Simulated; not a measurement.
**HgSe: settings compared**

Launch command:

```bash
dft run input.yaml --threads 1 --pin off --max-ram 2560MiB --backend cpu --events-out ev --progress --plain --runs-dir out
```

input.yaml:

```yaml
crystal:
  lattice:
    - [0.0, 3.003168, 3.003168]
    - [3.003168, 0.0, 3.003168]
    - [3.003168, 3.003168, 0.0]
  atoms:
    - { symbol: Hg, position: [0.0, 0.0, 0.0] }
    - { symbol: Se, position: [0.25, 0.25, 0.25] }
  symmetry: { tolerance: 0.0003 }
kpoints:
  mp_grid: { grid: [5, 5, 5], shift: [0, 0, 0] }
magnetization:
  spin_polarized: false
scf:
  occupations: { method: tetrahedron }
hamiltonian:
  pseudopotentials: { kind: paw }
  xc: pbe
basis:
  ecutwfc: 420
output:
  forces: true
  stress: true
  eigenvalues: true
relax:
  max_steps: 40
  cell: {}
```

Origin of the cell: a database entry, scaled a little.

Output of this run (shortened):

```
Warning: relax: with tetrahedron occupations the Hellmann–Feynman forces and the energy need not agree along the walk (scf.occupations.method in the input reference, under Limitations); prefe […]
Warning: output.forces, output.stress, relax.cell or npt_langevin: where a Kohn–Sham band that disperses or a degenerate level is filled in part under the method tetrahedron, the forces or th […]
Pseudopotentials: kind: paw
Pseudopotential: Hg, paw, valence charge 20, recommended cutoff 420 eV (normal), Hg.paw
Pseudopotential: Se, paw, valence charge 16, recommended cutoff 420 eV (normal), Se.paw
Functional definition: PBE
  exchange = pbe_x(kappa = kappa, mu = beta*pi^2/3)
  correlation = pbe_c(beta = beta)
Crystal: 2 atoms, lattice volume = 54.171 Å³
Basis set: ecut = 420 eV, 1067 PW (Γ), exchange–correlation on 60×60×60 points (8 copies of the dense FFT grid, shifted against one another)
Bands: 22, of which v1, the nominal top of the filled ones, is band 18 counted from 1 (17 counted from 0)
Symmetry: 24 space group operations
[… 6 lines left out …]
Initial density: superposition of atomic densities (neutral atoms: chi_scale 0, normalization atom), corrected by the library's trained network
Functional: x = pbe(κ = 0.804, μ = 0.219515), c = pbe(β = 0.066725)
SCF iter   1: F=—  HF=-19282.791877 eV  Δρ=8.84e-4  dr2=6.14e-4
SCF iter   2: F=—  HF=-19282.792825 eV  Δρ=5.32e-4  dr2=2.49e-4
SCF iter   3: F=—  HF=-19282.792948 eV  Δρ=3.23e-4  dr2=4.21e-5
SCF iter   4: F=—  HF=-19282.792946 eV  Δρ=9.92e-5  dr2=4.81e-6
SCF iter   5: F=—  HF=-19282.792954 eV  Δρ=4.65e-5  dr2=1.28e-6
SCF iter   6: F=—  HF=-19282.792944 eV  Δρ=1.50e-5  dr2=8.34e-8
SCF iter   7: F=—  HF=-19282.792944 eV  Δρ=1.83e-6  dr2=9.94e-10
SCF iter   8: F=—  HF=-19282.792944 eV  Δρ=7.14e-7  dr2=1.32e-10
SCF iter   9: F=-19282.792944 eV  HF=-19282.792944 eV  Δρ=3.61e-8  dr2=4.04e-13
relax step   1: F+E_penalty+E_count = -19282.792944 eV  Δ(F+E_penalty+E_count) = +0.000e0 eV  max|allowed force component| = 9.714e-17 eV/Å  Δτ_max = 0.0000 Å  P = +7.362 GPa  Ω = 54.171 Å³  (9 SCF iters, accepted)
relax step   2: F+E_penalty+E_count = -19282.937789 eV  Δ(F+E_penalty+E_count) = -1.448e-1 eV  max|allowed force component| = 2.313e-17 eV/Å  Δτ_max = 0.0000 Å  P = -0.644 GPa  Ω = 62.486 Å³ […]
relax step   3: F+E_penalty+E_count = -19282.939824 eV  Δ(F+E_penalty+E_count) = -2.035e-3 eV  max|allowed force component| = 2.718e-17 eV/Å  Δτ_max = 0.0000 Å  P = -0.150 GPa  Ω = 61.724 Å³ […]
relax step   4: F+E_penalty+E_count = -19282.939967 eV  Δ(F+E_penalty+E_count) = -1.431e-4 eV  max|allowed force component| = 3.759e-17 eV/Å  Δτ_max = 0.0000 Å  P = +0.005 GPa  Ω = 61.498 Å³ […]
relax step   5: F+E_penalty+E_count = -19282.940961 eV  Δ(F+E_penalty+E_count) = -9.943e-4 eV  max|allowed force component| = 3.412e-17 eV/Å  Δτ_max = 0.0000 Å  P = -0.009 GPa  Ω = 61.498 Å³  stress off target by 9.22e-3 GPa […]
SCF 5 converged in 8 iterations: F = -19282.940961 eV  dr2 = 2.95e-12
basis re-selected at this cell: Δ(F+E_penalty+E_count) = -9.943e-4 eV, ΔP = -0.014 GPa vs the last step (what re-selecting the basis moved, of the pressure what is left beyond the Pulay corre […]
SCF converged after 8 iterations
Stability not checked: this state was not tested for a lower state beside it, because cold or Methfessel-Paxton smearing, or corrected tetrahedra, fill the levels in a way that the test cannot read (fill_not_monotonic; […]
Free energy (F): -19282.940961 eV
Harris-Foulkes:  -19282.940961 eV  (|F-HF|=1.09e-11)
Internal energy: -19282.940961 eV  (E = F + TS)
E sigma→0 (E₀):  -19282.940961 eV
Fermi energy:    7.451516 eV
--- Per-component energies (eV) ---
  E_band       = -909.470017
  E_kinetic    = 720.207757
  E_local      = -5985.270402  (includes V_loc(G=0)·N_el)
  E_nonlocal   = -522.171183
  E_hartree    = 2729.493765
  E_xc         = -323.447739
  E_vxc        = -358.874511  (∫ρ·V_xc dr)
  E_paw        = -11855.957590  (= ΣΔE_a)
  E_vpaw       = -222.349665  (= ΣTr[D̂ρ^β])
  E_aug_tail   = 0.000331  (compensation charges beyond the density's cutoff)
  E_ewald      = -4045.795900
  E_smearing   = -0.000000  (= −TS)
  Σ components = -19282.940961   (vs F -19282.940961, Δ=0.00e0)
--- Forces (eV/Å), atoms counted from 1 ---
  atom   1  Hg     0.000000    -0.000000    -0.000000
  atom   2  Se     0.000000    -0.000000     0.000000
  max |Σ_I F_I| component: 3.35e-17 eV/Å
--- Stress (GPa, compression-positive) ---
       -0.009220      -0.000000      -0.000000
       -0.000000      -0.009220       0.000000
       -0.000000       0.000000      -0.009220
  P = ⅓ Tr σ = -0.0092 GPa (-0.092 kbar)
--- Relaxed structure (4 steps of the walk, 4 accepted, 1 SCFs on fresh bases) ---
  F+E_penalty+E_count = -19282.940961 eV   max|allowed force component| = 3.412e-17 eV/Å   (the final SCF, on the basis selected at the relaxed cell)
  cell:  # Å, volume = 61.4975 Å³
    - [0.0, 3.132872, 3.132872]
    - [3.132872, 0.0, 3.132872]
    - [3.132872, 3.132872, 0.0]
  atoms:
    - { symbol: Hg, position: [0.0, 0.0, 0.0] }
    - { symbol: Se, position: [0.25, 0.25, 0.25] }
```

The same input was run again with these changes:

1. `accuracy` default → medium; `scf.eigensolver.kind` default → davidson
2. `scf.occupations.method` tetrahedron → cold; `scf.occupations.width` default → 0.001; `hamiltonian.xc` pbe → r2scan
3. `magnetization` { spin_polarized: false } → { spin_polarized: true } (starts: random); typed moments: Hg1 -2, Se2 -4
4. `scf.algorithm` default → direct_min

```csv
run,end,SCF iterations,volume (Å³/atom),max force component (eV/Å),moment (μB),ΔE(σ→0) (meV/atom)
base,converged,38,30.75,0.000,–,0
1,converged,37,30.75,0.000,–,0.00
2,converged,47,29.62,0.000,–,–
3,converged,56,30.75,0.000,0.00,0.00
4,input refused,0,–,–,–,–
```

Energies are compared only where functional, datasets, charge and starting cell are the same.

Caveats of the base run: forces and stress under tetrahedra may miss the slope of the energy; no spin-orbit coupling, though heavy elements are present; the k mesh is coarse if the cell is a metal; the relaxation held the start's symmetry, so the end may be a saddle point.

Run 2: the cutoff lies below the datasets' advice.
Run 3: a starting moment was lost.

The base run took 7.6 s on 1 thread of Arm Neoverse V1 (shared host), peak memory 0.31 GiB, from the program's own first density.
